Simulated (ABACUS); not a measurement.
A run of ABACUS 3.10.1 is set up as follows.

INPUT

```
INPUT_PARAMETERS
suffix              NdN
calculation         relax
basis_type          pw
pseudo_dir          ./
symmetry            1
dft_functional      pbe
ecutwfc             84
pseudo_rcut         10
nspin               1
nbands              12
ks_solver           dav
smearing_method     fd
smearing_sigma      0.00367493
scf_thr             1e-08
scf_nmax            100
mixing_type         broyden
mixing_beta         0.7
cal_force           1
cal_stress          1
relax_nmax          60
force_thr_ev        0.01
relax_method        cg
out_stru            1
kpar                4
```

STRU

```
ATOMIC_SPECIES
Nd 144.2420 Nd.upf
N 14.0070 N.upf

LATTICE_CONSTANT
1.8897261246

LATTICE_VECTORS
0.0384900000 2.6044900000 2.5660000000
2.6044900000 0.0384900000 2.5660000000
2.6429800000 2.6429800000 0.0000000000

ATOMIC_POSITIONS
Direct

Nd
0.0
1
0.5000000000 0.5000000000 0.5000000000 1 1 1

N
0.0
1
0.0000000000 0.0000000000 0.0000000000 1 1 1
```

The input KPT:

```
K_POINTS
0
Gamma
6 6 6 0 0 0
```

Potentials or basis: PseudoDojo NC SR 0.4.1 PBE standard, lanthanides 3+ (f in core), plane waves.

The run is started by

```bash
$ OMP_NUM_THREADS=1 mpirun -np 4 abacus > log
```

Predict the band gap on the k mesh.

none (metal or under the smearing width).

Caveat: the 4f electrons are frozen in the core as for a trivalent ion, so they carry no moment and show no levels; the run has no spin polarisation. Spin polarisation is off, so any magnetic state and its effect on volume and gap are missing.

The PBE relaxation behind this (2 atoms in its input) took 13 s (wall time) on 4 MPI ranks of AMD EPYC 7R43 (Zen 3). The host was shared, so the time is rough.
